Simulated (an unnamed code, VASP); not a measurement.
**Two plane-wave programs on HfS2**

Contents of INCAR:

```
SYSTEM = HfS2
PREC = Accurate ; ENCUT = 600
EDIFF = 1E-6 ; ISMEAR = -1
SIGMA = 0.05 ; LREAL = .FALSE.
LASPH = .TRUE. ; NELM = 60
ALGO = Normal ; ISIF = 2
LWAVE = .FALSE. ; LCHARG = .FALSE.
LMAXMIX = 4 ; GGA = PE
NBANDS = 19
```

Contents of KPOINTS:

```
Automatic mesh
0
G
  8 8 5
  0 0 0
```

The input POSCAR:

```
HfS2
1.0
    3.6396641800      0.0000000000      0.0000000000
   -1.8198320900      3.1520416411      0.0000000000
    0.0000000000      0.0000000000      6.0555624700
Hf S
1 2
Direct
    0.0000000000      0.0000000000      0.0000000000
    0.3333333333      0.6666666667      0.2360479500
    0.6666666667      0.3333333333      0.7639520500
```

The input KPOINTS_OPT:

```
path GMKGALHA,LM,KH
15
line-mode
reciprocal
 0.0000000000  0.0000000000  0.0000000000  G
 0.5000000000  0.0000000000  0.0000000000  M

 0.5000000000  0.0000000000  0.0000000000  M
 0.3333333333  0.3333333333  0.0000000000  K

 0.3333333333  0.3333333333  0.0000000000  K
 0.0000000000  0.0000000000  0.0000000000  G

 0.0000000000  0.0000000000  0.0000000000  G
 0.0000000000  0.0000000000  0.5000000000  A

 0.0000000000  0.0000000000  0.5000000000  A
 0.5000000000  0.0000000000  0.5000000000  L

 0.5000000000  0.0000000000  0.5000000000  L
 0.3333333333  0.3333333333  0.5000000000  H

 0.3333333333  0.3333333333  0.5000000000  H
 0.0000000000  0.0000000000  0.5000000000  A

 0.5000000000  0.0000000000  0.5000000000  L
 0.5000000000  0.0000000000  0.0000000000  M

 0.3333333333  0.3333333333  0.0000000000  K
 0.3333333333  0.3333333333  0.5000000000  H
```

input.yaml

```yaml
crystal:
  lattice:
    - [3.63966418, 0.0, 0.0]
    - [-1.81983209, 3.1520416411, 0.0]
    - [0.0, 0.0, 6.05556247]
  atoms:
    - { symbol: Hf, position: [0.0, 0.0, 0.0] }
    - { symbol: S, position: [0.3333333333, 0.6666666667, 0.23604795] }
    - { symbol: S, position: [0.6666666667, 0.3333333333, 0.76395205] }
hamiltonian:
  xc: pbe
  pseudopotentials: { kind: paw }
kpoints:
  mp_grid: { grid: [8, 8, 5] }
  band_path:
    path:
      - [[0.0, 0.0, 0.0], [0.5, 0.0, 0.0], [0.3333333333, 0.3333333333, 0.0], [0.0, 0.0, 0.0], [0.0, 0.0, 0.5], [0.5, 0.0, 0.5], [0.3333333333, 0.3333333333, 0.5], [0.0, 0.0, 0.5]]
      - [[0.5, 0.0, 0.5], [0.5, 0.0, 0.0]]
      - [[0.3333333333, 0.3333333333, 0.0], [0.3333333333, 0.3333333333, 0.5]]
    npoints: 14
scf:
  occupations: { method: fermi_dirac, width: 0.05 }
  n_extra_bands: 7
output:
  forces: true
  stress: true
  eigenvalues: true
  fatbands: false
  write_density: true
  write_potential: true
  elf: true
  volumetric_format: npy
```

The cell is a database's computed one.

Alike in both runs: task band structure; functional PBE; k mesh 8 × 8 × 5; occupations fermi-dirac, width 0.05 eV; no spin polarisation.

|  | VASP | unnamed code |
| --- | --- | --- |
| version | VASP 6.6.1 | unnamed code |
| potentials or method | VASP PAW PBE potentials, release 64 (Hf_sv_GW, S_GW) | unnamed-code PAW |
| plane-wave cutoff (eV) | 600 | 420 |
| valence electrons in the cell | 24 | 38 |

```csv
,VASP,unnamed code,unnamed code less VASP
gap on the k mesh at the Fermi level (eV),1.21,1.20,-0.004
least direct gap on the mesh (eV),1.92,1.92,-0.001
gap along the band path (eV),1.18,1.18,-0.004
pressure (GPa),1.8,1.9,+0.07
largest component of the traceless stress (GPa),0.58,0.56,-0.017
rms of the force components (eV/Å),0.100,0.102,+0.0019
```

Atom by atom the forces differ by 0.002 eV/Å (rms over components). The two sets of potentials don't hold the same shells in valence.

Caveats: spin-orbit coupling is left out, which moves the levels of the heavy elements; this functional lacks dispersion, which binds the layers, so the pressure and a relaxed spacing across them are unreliable. A hybrid or GW would open this gap; PBE tends to underestimate it.

How long it took:

|  | VASP | unnamed code |
| --- | --- | --- |
| wall time | not given | 14 s |
| run on | 1 core | 2 threads |
| processor | Intel Xeon Platinum 8375C (Ice Lake) | Intel Xeon at 2.5 GHz (Skylake/Cascade Lake) |
| launch command | `mpirun -np 1 vasp_std > vasp.out` | `dft run input.yaml --threads 2 --pin off --max-ram 5632MiB --backend cpu --events-out ev --progress --plain --runs-dir out` |

Each run was timed once on a host shared with other jobs, which can slow it. A time includes anything else that the run computed. The unnamed code was a development build.
